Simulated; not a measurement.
Runs of the program on CaIrO3. It takes space group Cmcm (No. 63, orthorhombic). The conventional cell has a = 3.147 Å, b = 9.869 Å, c = 7.302 Å, α = 90.00°, β = 90.00°, γ = 90.00°. Around Ir (site symmetry 2/m) lie 6 O at 1.97 to 2.05 Å. Ca (site symmetry m2m) is surrounded by 8 O at 2.33 to 2.51 Å. O (site symmetry m) has 2 Ir at 2.05 Å as nearest neighbours. O (site symmetry m2m) is surrounded by 2 Ir at 1.97 Å.

```tsv
task	level	cell	k mesh	cutoff (eV)	points for each segment of the path	gap on the mesh (eV)	pressure (GPa)	relaxed volume (Å³/atom)	largest force (eV/Å)
band structure	r2SCAN	as given	7 × 7 × 3	500	10	none	-1.6	-	0.26
single point	PBEsol	as given	9 × 9 × 4	420	-	none	-4.0	-	0.31
projected density of states	PBEsol	as given	9 × 9 × 4	420	-	none	-4.0	-	0.31
relaxation of cell and atoms	r2SCAN	relaxed	9 × 9 × 4	500	-	none	0.0	11.26	-
single point	PBE0	as given	6 × 6 × 4	420	-	none	-	-	(a)
relaxation of cell and atoms	PBEsol	relaxed	9 × 9 × 4	420	-	none	0.0	11.12	-
projected density of states	LDA	as given	9 × 9 × 4	420	-	none	-10.0	-	0.49
projected density of states	r2SCAN	as given	9 × 9 × 4	500	-	none	-1.6	-	0.21
band structure	LDA	as given	7 × 7 × 3	420	10	none	-10.0	-	0.55
relaxation of cell and atoms	LDA	relaxed	9 × 9 × 4	420	-	none	0.0	(b)	-
single point	HSE06	as given	6 × 6 × 4	420	-	none	-	-	0.54
band structure	PBEsol	as given	7 × 7 × 3	420	10	none	-4.0	-	0.38
```

Alike in all rows: potentials or basis built-in PAW; no spin polarisation; smearing fermi-dirac 0.05 eV.

Q: Fill in the values left out.

A: (a) 0.59; (b) 10.78.

Caveats: the PAW data sets come from PBE, with cores solved anew for the run's functional, which leaves a small shift of forces and pressure; the density of states is complete only up to the lowest level of the last band computed (some runs); the plane-wave basis is chosen anew once the cell has moved, so the energies of steps on either side of that aren't comparable (some runs).

A k mesh can miss the band edges, and the runs leave out spin-orbit coupling on Ir.

A gap of «none» marks a metal or a gap under the smearing width.

Not every run made on this cell is shown here.

Cost: 12 timed runs behind this (inputs of 10 atoms) took 7.5 s to 4 min of wall time each (median 41 s), on 2 to 4 threads of various AMD EPYC and Arm Neoverse processors, plus one NVIDIA H100 GPU for 2 of the runs. Of these: PBEsol single point, 7.5 s on 4 threads; PBEsol band structure, 32 s on 4 threads; r2SCAN band structure, 34 s on 4 threads; PBEsol cell relaxation, 69 s on 4 threads; LDA cell relaxation, 71 s on 4 threads; PBE0 single point, 4 min on one NVIDIA H100 GPU, with 2 threads. Each time covers all that its run computed. The hosts were shared, and the program was a development build.
